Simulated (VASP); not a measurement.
The system is CuPd (Skaergaardite).

```
Pd Cu
1.0
     2.98800    0.00000    0.00000
     0.00000    2.98800    0.00000
     0.00000    0.00000    2.98800
Pd Cu
1 1
Cartesian
  1.4940 1.4940 1.4940
  0.0000 0.0000 0.0000
```

* Program: VASP 6.6.1
* Task: relaxation of cell and atoms
* Functional: PBE
* Potentials or basis: VASP PAW PBE potentials, release 54 (Pd, Cu)
* Cutoff: 600 eV
* k mesh: 9 × 9 × 9
* Occupations: fermi-dirac, width 0.05 eV
* Spin: no spin polarisation

At the start: pressure 4.6 GPa; volume 13.34 Å³/atom.

**Question.** How do energy, volume and symmetry change on relaxing?

**Answer.** Over 3 steps the energy falls by 5.1 meV/atom and the volume is 13.71 Å³/atom (+2.8 %); space group Pm-3m (No. 221, to 0.05 Å).

The path:
```csv
step,energy change (eV),largest force (eV/Å),pressure (GPa),volume (Å³)
1,0.0000,0.0000,4.57,26.68
2,-0.0011,0.0000,-3.84,28.17
3,-0.0103,0.0000,-0.05,27.43
```

Final structure:
```yaml
crystal:
  lattice:
    - [3.01578, 0.00000, 0.00000]
    - [0.00000, 3.01578, 0.00000]
    - [0.00000, 0.00000, 3.01578]
  atoms:
    - { symbol: Pd, position: [0.50000, 0.50000, 0.50000] }
    - { symbol: Cu, position: [0.00000, 0.00000, 0.00000] }
```

Timing: the PBE cell relaxation behind this (2 atoms in its input) needed 29 s (wall time) on one MPI rank of Intel Xeon Platinum 8488C (Sapphire Rapids). Command: `mpirun -np 1 vasp_std > vasp.out`. The host was shared with other jobs.
